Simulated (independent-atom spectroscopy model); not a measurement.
Calculated thin-foil intensities (RBEB ionisation, xraylib yields and rates) for an ideal detector. Only a fixed set of main lines is modelled (Kα, Kβ; from Sc Lℓ, Lη, Lα, Lβ1-4,6,15, Lγ1-3; from Gd Mα and Mβ, which are rough), and Siegbahn partners within 80 eV are merged at their weighted mean. Lines under 0.5 % are left out. Conditions: 200 keV beam, spectrum up to 20 keV.

Problem. Every element of the compound shows at least one peak. Which elements are present, and in what ratio?

```
energy (keV)  relative intensity
       0.811                 3.1
       0.831                0.74
       0.929                50.6
       0.949                13.0
       1.022                 2.6
       1.120                 4.7
       1.155                 1.8
       1.282               100.0
       1.291                33.8
       1.317                42.3
       1.328                12.8
       1.384                 5.9
       5.743                 2.1
       6.491                49.1
       6.534                0.58
       7.204                 4.1
       7.248                21.6
       7.370                 5.8
       7.636                 8.3
       8.041                48.3
       8.426                 3.8
       8.737                 2.4
       8.905                 6.5
      10.532                81.9
      11.724                12.0
```

In this model the signal per atom, relative to the largest, is 1.00 for the peak at 0.929, 0.988 for the peak at 1.282, 0.970 for the peak at 6.491.

Solution. DyCuAs₂. Assignments: 0.811 Cu Lℓ, 0.831 Cu Lη, 0.929 Cu Lα1,2, 0.949 Cu Lβ1, 1.022 Cu Lβ3,4, 1.120 As Lℓ, 1.155 As Lη, 1.282 As Lα1,2, 1.291 Dy Mα1,2, 1.317 As Lβ1, 1.328 Dy Mβ, 1.384 As Lβ3,4, 5.743 Dy Lℓ, 6.491 Dy Lα1,2, 6.534 Dy Lη, 7.204 Dy Lβ4, 7.248 Dy Lβ1, 7.370 Dy Lβ3, 7.636 Dy Lβ2,15, 8.041 Cu Kα1,2, 8.426 Dy Lγ1, 8.737 Dy Lγ2,3, 8.905 Cu Kβ1,3, 10.532 As Kα1,2, 11.724 As Kβ1,3. Intensity over signal per atom gives Cu 50.6/1.00 ≈ 51, As 100.0/0.988 ≈ 100, Dy 49.1/0.970 ≈ 51, in the ratio 1 : 2 : 1.
